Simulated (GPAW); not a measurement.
MgS (Niningerite):

```
S Mg
1.0
     0.00000    2.60165    2.60165
     2.60165    0.00000    2.60165
     2.60165    2.60165    0.00000
S Mg
1 1
Direct
  0.50000 0.50000 0.50000
  0.00000 0.00000 0.00000
```

| Quantity | Value |
| --- | --- |
| Program | GPAW 26.7.0 |
| Task | relaxation of cell and atoms |
| Functional | PBEsol |
| Dispersion | D3(BJ)+ATM |
| Potentials or basis | PAW data sets generated in the run's folder for this functional |
| Cutoff | 800 eV |
| Basis | pw |
| k mesh | 9 × 9 × 9 |
| Occupations | fermi-dirac, width 0.05 eV |
| Spin | no spin polarisation |

At the start: pressure -3.3 GPa; volume 17.61 Å³/atom.

**Question.** How do energy, volume and symmetry change on relaxing?

**Answer.** Over 3 steps the energy falls by 7.8 meV/atom and the volume is 16.84 Å³/atom (-4.4 %); space group Fm-3m (No. 225, to 0.05 Å).

The path:
```
step  energy change (eV)  largest force (eV/Å)  pressure (GPa)  volume (Å³)
   1              0.0000                0.0000           -3.32        35.22
   2             -0.0052                0.0000           -2.76        34.94
   3             -0.0156                0.0000            0.14        33.68
```

Final structure:
```
S Mg
1.0
     0.00000    2.56313    2.56313
     2.56313    0.00000    2.56313
     2.56313    2.56313    0.00000
S Mg
1 1
Direct
  0.50000 0.50000 0.50000
  0.00000 0.00000 0.00000
```

Caveat: the real-space grid changes only in steps as the cell moves.

Run time: the GPAW run behind this (2 atoms in its input) took 54 s on one thread of Arm Neoverse V1. The host was shared with other jobs, which can slow a run.
